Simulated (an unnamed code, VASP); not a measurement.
# One calculation of AlGaN2, two programs

```
CELL_PARAMETERS angstrom
3.29500 0.00000 0.00000
0.00000 3.29500 0.00000
0.00000 0.00000 4.26004
ATOMIC_POSITIONS crystal
Al 0.50000 0.50000 0.50000
Ga 0.00000 0.00000 0.00000
N 0.50000 0.00000 0.73667
N 0.00000 0.50000 0.26333
```

Alike in both runs: task single point; functional PBE; k mesh 8 × 8 × 6; occupations gaussian, width 0.02 eV; no spin polarisation.

```csv
,VASP,unnamed code
version,VASP 6.6.1,unnamed code
potentials or method,"VASP PAW PBE potentials, release 64 (Al, Ga_d, N)","scalar-relativistic, plane waves, PAW"
plane-wave cutoff (eV),520,420
valence electrons in the cell,26,26
```

```csv
,VASP,unnamed code,unnamed code less VASP
gap on the k mesh at the Fermi level (eV),2.40,2.40,-0.004
least direct gap on the mesh (eV),2.40,2.40,-0.004
pressure (GPa),-6.1,-6.0,+0.05
largest component of the traceless stress (GPa),6.06,6.02,-0.035
rms of the force components (eV/Å),0.010,0.000,-0.0098
```

Atom by atom the forces differ by 0.010 eV/Å (rms over components).

PBE gaps usually lie below the measured ones, often by a third to a half.

Time and hardware:

|  | VASP | unnamed code |
| --- | --- | --- |
| wall time | not given | 10 s |
| run on | 1 core | 1 thread |
| processor | Intel Xeon Platinum 8559C (Emerald Rapids) | Arm Neoverse V2 |
| launch command | `mpirun -np 1 vasp_std > vasp.out` | `dft run input.yaml --threads 1 --pin off --max-ram 2560MiB --backend cpu --events-out ev --progress --plain --runs-dir out` |

Each time is that of a single run on a host shared with other jobs, which can slow it. A time includes anything else that the run computed. The unnamed code was a development build. These times show the scale of the cost.
